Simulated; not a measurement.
## Field gradients of NaH3SO5 from run to run

Cell of run 1: a structure deposited in the COD.

```cif
data_NaH3SO5
_symmetry_space_group_name_H-M 'Cc'
_symmetry_Int_Tables_number 9
_cell_length_a 7.7990
_cell_length_b 7.7900
_cell_length_c 8.0292
_cell_angle_alpha 90.000
_cell_angle_beta 117.361
_cell_angle_gamma 90.000
loop_
_atom_site_label
_atom_site_type_symbol
_atom_site_symmetry_multiplicity
_atom_site_Wyckoff_symbol
_atom_site_fract_x
_atom_site_fract_y
_atom_site_fract_z
Na Na 4 a 0.5188 0.9723 0.0006
H3 H 4 a 0.6790 0.1930 0.2740
H5 H 4 a 0.4540 0.2410 0.1540
H7 H 4 a 0.1450 0.9570 0.5080
S S 4 a 0.5000 0.6210 0.2500
O11 O 4 a 0.8544 0.9904 0.1581
O13 O 4 a 0.5848 0.6770 0.1305
O15 O 4 a 0.1777 0.0364 0.4263
O17 O 4 a 0.4269 0.7583 0.3204
O19 O 4 a 0.5490 0.1611 0.2511
```

One atom of each set is listed; the run and its k-mesh use a cell of 20 atoms with edges of 5.51, 5.51, 8.03 Å.

Relaxed positions (PBE, cell held):

Na (0.5161, 0.9725, 0.9913)
H3 (0.6779, 0.1962, 0.2795)
H5 (0.4664, 0.2601, 0.1983)
H7 (0.1344, 0.9602, 0.5002)
S (0.4994, 0.6153, 0.2444)
O11 (0.8593, 0.9762, 0.1558)
O13 (0.5893, 0.6764, 0.1285)
O15 (0.1785, 0.0330, 0.4218)
O17 (0.4228, 0.7560, 0.3120)
O19 (0.5456, 0.1555, 0.2412)

All runs are DFT with the program (plane waves and PAW, scalar-relativistic unless spin–orbit coupling is named, Γ-centred meshes, Fermi–Dirac smearing where given) in this cell.

Run 1: PBE, atoms as given; 420 eV, 4×4×3 k-points, smearing 0.02 eV.
Run 2: PBE, atoms relaxed; 420 eV, 4×4×3 k-points, smearing 0.02 eV.
Run 3: r2SCAN, at the relaxed atoms; 500 eV, 4×4×3 k-points, smearing 0.02 eV.

Question: What does each run give, and what moves the gradients most?

Answer: 

```tsv
run	H5 V_zz (η)	O11 V_zz (η)	O19 V_zz (η)
1	3.13 (0.13)	12.44 (0.17)	-14.53 (0.92)
2	3.53 (0.12)	13.07 (0.15)	-13.65 (0.81)
3	3.44 (0.13)	13.51 (0.14)	-14.08 (0.80)
```

V_zz in 10²¹ V/m²; 3 of the 10 sets of like atoms are followed. Against run 1, the gradient tensors on these sites move by at most 9.43 in run 2 (O19), 9.66 in run 3 (O19). Taken one at a time, the positions of the atoms (as given or relaxed) move the tensors on these sites by up to 9.43 (largest principal value of the change, on O19), the functional (r2SCAN with its higher cutoff) by 0.44 (O11).

The lattice is static: at room temperature water may turn and average the couplings of its hydrogen. In runs 1, 3 the atoms aren't at the calculated equilibrium (largest force 1.7, 0.75 eV/Å).

Run times: 3 timed runs behind this (inputs of 20 atoms) took 30 s to 2.1 min of wall time each, on one thread of Intel Xeon Platinum 8375C (Ice Lake). Launch command: `dft run input.yaml --threads 1 --pin off --max-ram 2560MiB --backend cpu --events-out ev --progress --plain --runs-dir out`. The hosts were shared, and the program was a development build.
